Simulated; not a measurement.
**Elastic constants of CdBr$_{2}$ (R-3m), step by step**

```
CELL_PARAMETERS angstrom
1.98486 1.14596 6.56943
-1.98486 1.14596 6.56943
0.00000 -2.29192 6.56943
ATOMIC_POSITIONS crystal
Cd 0.00000 0.00000 0.00000
Br 0.25451 0.25451 0.25451
Br 0.74549 0.74549 0.74549
```

Computed, not measured; unless marked otherwise by PBEsol, all-electron LAPW, scalar-relativistic. k mesh 8×8×8, strains of ±0.003, fixed occupations, basis error target 0.5 meV/atom. The cell was relaxed by PAW under this functional, which moved its volume by +7 % from the database entry's.

The cell is trigonal and carries a residual pressure of 0.00 GPa at this level. Each strain component that symmetry leaves independent is applied at ±0.003, the ions relax wherever a strain frees them, and the stress (tension positive, GPa) is read. Shears are engineering strains, γ = 2ε.

| strain | size | σxx | σyy | σzz | σyz | σxz | σxy |
| --- | --- | --- | --- | --- | --- | --- | --- |
| xx | -0.003 | -0.1320 | -0.0437 | -0.0080 | 0.0015 | 0.0000 | 0.0000 |
| xx | +0.003 | 0.1340 | 0.0481 | 0.0082 | -0.0014 | 0.0000 | 0.0000 |
| zz | -0.003 | -0.0061 | -0.0061 | -0.0181 | 0.0000 | 0.0000 | 0.0000 |
| zz | +0.003 | 0.0101 | 0.0101 | 0.0172 | 0.0000 | 0.0000 | 0.0000 |
| yz | -0.003 | 0.0037 | 0.0009 | 0.0001 | -0.0051 | 0.0000 | 0.0000 |
| yz | +0.003 | 0.0009 | 0.0038 | 0.0001 | 0.0049 | 0.0000 | 0.0000 |

A central difference gives one constant, for example C11 ≈ (0.1340 − (-0.1320))/(0.006) = 44.3 GPa; the program then imposes the crystal's symmetry on the whole matrix.

Task: What are the independent elastic constants?

Result: C11 = 44.3, C12 = 15.3, C13 = 2.7, C14 = -0.5, C33 = 5.9, C44 = 1.7 GPa.

Task: Is the crystal stable against homogeneous strain?

Result: The least eigenvalue of the 6×6 matrix is 1.6 GPa, so yes.

Task: What moduli does a random aggregate of grains have?

Result: Voigt and Reuss bounds: B from 5.5 to 15.1 and G from 3.1 to 8.5 GPa; their means are B = 10.3 and G = 5.8 GPa. Then E = 9BG/(3B + G) = 14.6 GPa, ν = (3B − 2G)/(6B + 2G) = 0.264 and B/G = 1.79, on the ductile side of Pugh's 1.75 (a rule of thumb, made for metals; it doesn't predict ductility here).

Task: With the density of 5.042 g/cm³, how fast does sound travel, and what Debye temperature follows?

Result: 

| direction | slow (m/s) | middle (m/s) | fast (m/s) |
| --- | --- | --- | --- |
| x | 570 | 1698 | 2965 |
| y | 573 | 1697 | 2965 |
| z | 574 | 574 | 1080 |

The mean of v⁻³ over directions and branches gives v_m = 927 m/s and θ_D = (ħ/k_B) v_m (6π²n)^(1/3) = 89 K, n being atoms per volume. Young's modulus spans 5 to 39 GPa over directions, and the universal anisotropy index is 10.53.

Task: How far do the constants move if PAW replaces LAPW in the same cell?

Result: 

```csv
constant,LAPW (GPa),PAW (GPa),difference
C11,44.3,44.3,0.0
C12,15.3,15.3,0.0
C13,2.7,2.7,0.0
C14,-0.5,-0.5,0.0
C33,5.9,5.8,-0.1
C44,1.7,1.6,-0.1
```

Limits of these numbers: no dispersion correction, so the spacing and stiffness between layers or molecules are poor; the frozen-core PAW files of the compared runs were fitted under PBE, their cores solved anew for this functional.

Time and hardware: of two timed runs behind this (PBEsol elastic-constant; inputs of 3 atoms), the shorter needed 44 s of wall time and the longer 5.5 min, on 2 threads of AMD EPYC 9R45 (Zen 5). Launch command: `dft run input.yaml --threads 2 --pin off --max-ram 5120MiB --backend cpu --events-out ev --progress --plain --runs-dir out`. The hosts were shared, and the program was a development build.
